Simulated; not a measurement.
**Energy landscape near a KAgC2 structure**

Method: DFT PBE, scalar-relativistic, plane waves, PAW.

Settings: cutoff 420 eV, Γ-centred mesh 6×6×6 on the computed 4-atom cell, Gaussian smearing of 0.02 eV; no spin polarisation.

Reference cell:

```yaml
crystal:
  lattice:
    - [4.33671, 0.00000, 0.00000]
    - [0.00000, 4.33671, 0.00000]
    - [0.00000, 0.00000, 5.34355]
  atoms:
    - { symbol: K, position: [0.50000, 0.50000, 0.50000] }
    - { symbol: Ag, position: [0.00000, 0.00000, 0.00000] }
    - { symbol: C, position: [0.00000, 0.00000, 0.61691] }
    - { symbol: C, position: [0.00000, 0.00000, 0.38309] }
```

Each variant moves atoms of this cell by the vectors given, if any (Å), and then applies a symmetric strain (tensor components, Cartesian axes). The reference cell isn't relaxed at this level. Energies are per atom at zero smearing, counted from the lowest variant. Pressure is positive in compression.

1. strain (xx yy zz yz xz xy, %) 3.63 3.63 6.63 0.00 0.00 0.00; moves: C3 (0.000, 0.000, 0.354); C4 (0.000, 0.000, -0.354)
2. strain (xx yy zz yz xz xy, %) 4.99 4.99 -4.01 0.00 0.00 0.00; moves: C3 (0.000, 0.000, 0.354); C4 (0.000, 0.000, -0.354)
3. strain (xx yy zz yz xz xy, %) -1.52 -1.52 -0.02 0.00 0.00 0.00; moves: C3 (0.000, 0.000, 0.042); C4 (0.000, 0.000, -0.042)
4. strain (xx yy zz yz xz xy, %) -0.08 -0.08 7.04 6.00 -6.00 -4.97; moves: C3 (0.023, -0.023, -0.028); C4 (-0.023, 0.023, 0.028)
5. strain (xx yy zz yz xz xy, %) 5.01 5.01 -3.99 0.00 0.00 0.00; moves: C3 (0.000, 0.000, 0.085); C4 (0.000, 0.000, -0.085)

Q: Order the variants by energy, lowest first.

A: 3 (0.0 meV/atom), 4 (43.6 meV/atom), 5 (130.7 meV/atom), 1 (1741.3 meV/atom), 2 (2017.4 meV/atom).

Q: Order them by pressure, highest first.

A: 2 (12.40 GPa), 5 (-0.04 GPa), 1 (-1.90 GPa), 3 (-2.65 GPa), 4 (-4.54 GPa).

Some atoms are far too close here, so the PAW spheres overlap strongly and the numbers are rough. The smearing is narrow for a metal on this mesh.

Timing: 5 timed runs behind this (PBE single point; inputs of 4 atoms) needed 4.1 to 8.9 s of wall time each (median 5.9 s), on one thread (processor not recorded). Launch command: `dft run input.yaml --threads 1 --pin off --max-ram 1331MiB --backend cpu --events-out ev --progress --plain --runs-dir out`. The program was a development build.
